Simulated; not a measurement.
# AlN: single point

The task, for AlN: 2 runs in a chain (single point).

The COD entry's cell or inner coordinates are ideal or old and differ from later refinements, so a difference from it is no clean test against experiment.

Program: an electronic-structure code. Level of theory: DFT PBE, scalar-relativistic, plane waves, PAW, and further levels as typed in the inputs. These are calculated values, not measurements.

**Experimental background.**

“Self-assembly of well-separated AlN nanowires directly on sputtered metallic TiN films”, 2019, arxiv:1910.07391 quotes, for a bulk crystal of AlN at 10 K: band gap 6.034 eV (an exciton energy, a little under the gap).

The results are compared with them further down.

## (1) The starting structure

Symmetry: P6_3mc, No. 186, hexagonal system. Conventional cell: a = 3.113 Å, b = 3.113 Å, c = 4.981 Å, α = 90.00°, β = 90.00°, γ = 120.00°. Al (site symmetry 3m) has 4 N at 1.89 to 1.90 Å as nearest neighbours. N (site symmetry 3m) has 4 Al at 1.89 to 1.90 Å as nearest neighbours.

Structure file:

```xyz
4
Lattice="3.1130 0.0000 0.0000 -1.5565 2.6959 0.0000 0.0000 0.0000 4.9810" Properties=species:S:1:pos:R:3 pbc="T T T"
Al    0.0000    1.7973    4.9761
Al    1.5565    0.8986    2.4856
N     0.0000    1.7973    1.8977
N     1.5565    0.8986    4.3882
```

The structure rests on an entry of the Crystallography Open Database; cell or positions may have been set otherwise for this series.

## (2) Single point: AlN, no spin

input.yaml

```yaml
crystal:
  lattice:
    - [3.113, 0.0, 0.0]
    - [-1.5565, 2.695937082, 0.0]
    - [0.0, 0.0, 4.981]
  atoms:
    - { symbol: Al, position: [0.3333333333, 0.6666666667, 0.9990161995] }
    - { symbol: Al, position: [0.6666666667, 0.3333333333, 0.4990161995] }
    - { symbol: "N", position: [0.3333333333, 0.6666666667, 0.3809838005] }
    - { symbol: "N", position: [0.6666666667, 0.3333333333, 0.8809838005] }
scf:
  occupations: { method: fixed }
output:
  forces: false
  stress: false
  eigenvalues: true
  eigenstates:
    kpoints:
      - [0, 0, 0]
      - [0.00990899, -0.00495449, 0.0]
      - [0.01981797, -0.00990899, 0.0]
      - [0.02972696, -0.01486348, 0.0]
      - [0.0, 0.00858143, 0.0]
      - [0.0, 0.01716287, 0.0]
      - [0.0, 0.0257443, 0.0]
      - [0.0, 0.0, 0.01585502]
      - [0.0, 0.0, 0.03171003]
      - [0.0, 0.0, 0.04756505]
    e_range: [-2, 7]
  write_density: true
  write_potential: true
  elf: true
  volumetric_format: npy
kpoints:
  mp_grid: { grid: [9, 9, 6] }
```

Run with:

```console
$ dft run input.yaml --threads 4 --pin off --max-ram 12288MiB --backend cpu --events-out ev --progress --plain --runs-dir out
```

Log, cut to the lines that bear on the results:

```text
Warning: RAYON_NUM_THREADS=4 ignored (pool sized by the plan → 4); use --threads N
[...]
Pseudopotentials: kind: paw
Pseudopotential: Al, paw, valence charge 3, recommended cutoff 420 eV (normal), Al.paw
Pseudopotential: N, paw, valence charge 5, recommended cutoff 420 eV (normal), N.paw
Functional definition: PBE
[...]
Crystal: 4 atoms, lattice volume = 41.803 Å³
Basis set: ecut = 420 eV, 809 PW (Γ)
Bands: 12, of which v1, the nominal top of the filled ones, is band 8 counted from 1 (7 counted from 0)
Symmetry: 12 space group operations
Space group: P63mc (ITA 186), of the structure as read, at distance tolerance 3.5e-5 Å
k-points: 48 of 486 (time reversal used)
[...]
SCF iter   1: F=—  HF=-1848.498919 eV  |F-HF|=—  |Δ(HF+E_count)|=         —  Δρ=8.37e-4  dr2=1.44e-4  ethr=1.77e-3  ⟨swp⟩=4.9  Hψ=3180  notcnv=0  defer=84
[...]
SCF iter   6: F=-1848.499271 eV  HF=-1848.499271 eV  |F-HF|=3.37e-11  |Δ(HF+E_count)|=   3.86e-9  Δρ=3.68e-7  dr2=2.83e-11  ethr=1.16e-11  ⟨swp⟩=3.9  Hψ=3147  notcnv=0
[...]
NSCF: frozen V_eff on 10 k-points
SCF converged after 6 iterations
Free energy (F): -1848.499271 eV
[...]
E sigma→0 (E₀):  -1848.499271 eV
Fermi energy:    7.151196 eV
[...]
--- Band table (eV; the first three rows and the last of 48) ---
  k-point 0: bands = ["-8.0268", "-5.8850", "1.1674", "6.2769", "6.2769", "6.9265", "6.9265", "7.1512", "11.3345", "13.7947", "17.7538", "18.2893"]
[...]
```

Run time: 1.2 s. Hardware: 4 threads of Intel Xeon Platinum 8259CL at 2.50GHz (Skylake/Cascade Lake), shared host; peak memory 0.38 GiB.

Density in a lattice plane of the grid's cell (edges 3.11 and 4.98 Å, at 0.333 of the third edge), which holds Al and N.

Ten even steps from '0' (0.06 e/Å³) to '9' (3.59 e/Å³):
```
00000124687631
10000125999742
00000125899741
00000013677521
00000012343210
00000001111100
00000000000000
00000000000000
00000000000000
00000000000000
01111000000000
11111000000000
01111000000000
00000000000000
00000000000000
00000000000000
00000000000000
00000000000000
00000001111100
00000012344311
```
Columns run along the first of these edges and rows up along the second, over one cell in 14 and 20 even steps from the bottom left corner. Atoms in the plane (fractional): Al at (0.67, 0.50), N at (0.67, 0.88).

ELF in the same plane.

Ten even steps from ' ' (0.01) to '@' (0.87):
```
%%==::::**%%@@@@%%****%%@@@@
%%==::::**%%@@@@++..::**@@@@
##==::::++%%@@%%++::--##@@@@
**--....==##%%@@%%##%%%%@@%%
==::  ..::++##@@@@@@@@@@%%##
::..    ..--**%%@@@@@@@@##++
....  ....::--++######**==::
::::::::::......      ......
==++++++++--..            ::
##########**--          ..++
%%%%%%%%%%##++..        ::**
%%%%%%%%%%##**--        ==##
############++--..    ..==**
**######**++==::..  ....--++
==++****++==::....    ....--
::--====--::..          ....
..::::::::..................
::........::--==++++++====--
==::....--++####%%%%%%%%##**
##--..::++##@@@@@@@@@@@@@@%%
```
Columns run along the first of these edges and rows up along the second, over one cell in 14 and 20 even steps from the bottom left corner. Atoms in the plane (fractional): Al at (0.67, 0.50), N at (0.67, 0.88).

Both are smooth fields of the valence electrons: close to the nuclei they are not physical.

Maxima of ELF outside the ion cores: 0.89 on the N–Al line, 0.8 Å from N.

## (3) Single point: HSE06, mesh 6×6×4

Changes to input.yaml since step 2:

```diff
@@ -28,8 +28,6 @@
       - [0.0, 0.0, 0.04756505]
-    e_range: [-2, 7]
-  write_density: true
-  write_potential: true
-  elf: true
-  volumetric_format: npy
+    e_range: [-2, 8]
 kpoints:
-  mp_grid: { grid: [9, 9, 6] }
+  mp_grid: { grid: [6, 6, 4] }
+hamiltonian:
+  xc: hse06
```

Run with:

```console
$ dft run input.yaml --threads 4 --pin off --max-ram 12288MiB --backend cpu --events-out ev --progress --plain --runs-dir out
```

Log, cut to the lines that bear on the results:

```text
Warning: RAYON_NUM_THREADS=4 ignored (pool sized by the plan → 4); use --threads N
[...]
[... 3 set-up lines as earlier in the session ...]
Functional definition: HSE06
[...]
davidson cushion auto → on  (no smearing: the cushion is to keep the highest requested band from converging to the state above it; pin scf.eigensolver.cushion to override)
Crystal: 4 atoms, lattice volume = 41.803 Å³
Basis set: ecut = 420 eV, 809 PW (Γ)
Bands: 12, of which v1, the nominal top of the filled ones, is band 8 counted from 1 (7 counted from 0)
[... 2 set-up lines as earlier in the session ...]
k-points: 21 of 144 (time reversal used)
[...]
hybrid outer 1: dexx = +5.646e-3 eV, tail = 1.27e-5 eV
[...]
Frozen-core exchange: fock
[...]
SCF iter   2: F=-1849.422530 eV  HF=-1849.422530 eV  |F-HF|=1.05e-8  |Δ(HF+E_count)|=   1.10e-7  Δρ=7.10e-6  dr2=2.91e-8  ethr=4.39e-10  ⟨swp⟩=4.9  Hψ=1063  notcnv=0
[...]
hybrid outer 2: dexx = +1.590e-7 eV, tail = 6.43e-8 eV, Δε = 2.20e-3 eV (about 2.10e-4 eV left of the loop's levels)
NSCF: frozen V_eff on 10 k-points
hybrid SCF converged: 2 outer / 8 inner (+2 warm-up), last move |dexx| = 1.59e-7 eV, tail = 6.43e-8 eV
Stability not checked: this state was not tested for a lower state beside it, because the functional holds exact exchange (a hybrid, or Hartree-Fock), whose exchange loop this test does not read (fock_operator; see scf.lower_state_search)
Free energy (F): -1849.422530 eV
Frozen-core exchange: fock
[...]
E sigma→0 (E₀):  -1849.422530 eV
Fermi energy:    6.237152 eV
[...]
--- Band table (eV; the first three rows and the last of 21) ---
  k-point 0: bands = ["-10.4258", "-8.1555", "-0.2344", "5.2748", "5.2748", "5.9909", "5.9909", "6.2372", "11.7828", "14.3606", "18.6828", "18.9888"]
[...]
```

Run time: 30 s. Hardware: 4 threads of Intel Xeon Platinum 8259CL at 2.50GHz (Skylake/Cascade Lake), shared host; peak memory 0.93 GiB.

## (4) Results

```
step  level  k mesh  volume (Å³/atom)  pressure (GPa)  energy (eV)  gap on the mesh (eV)   time
   2    PBE   9×9×6             10.45             n/a    -1848.499                  4.18  1.2 s
   3  HSE06   6×6×4             10.45             n/a    -1849.423                  5.55   30 s
```

Totals of different systems or levels have different zeros; only balanced differences at one level mean anything.

What this shows: Against the measured gap of AlN, 6.034 eV (an exciton energy, a little under the gap; 10 K; quoted in “Self-assembly of well-separated AlN nanowires directly on sputtered metallic TiN films”, 2019, arxiv:1910.07391), the calculated 4.18 eV is off by -1.85 eV. 2 values of this kind are on record (6.034 to 6.0343 eV); this one was drawn at random. It is a Kohn-Sham gap, without temperature or zero-point motion. Semilocal functionals usually fall short of measured gaps.
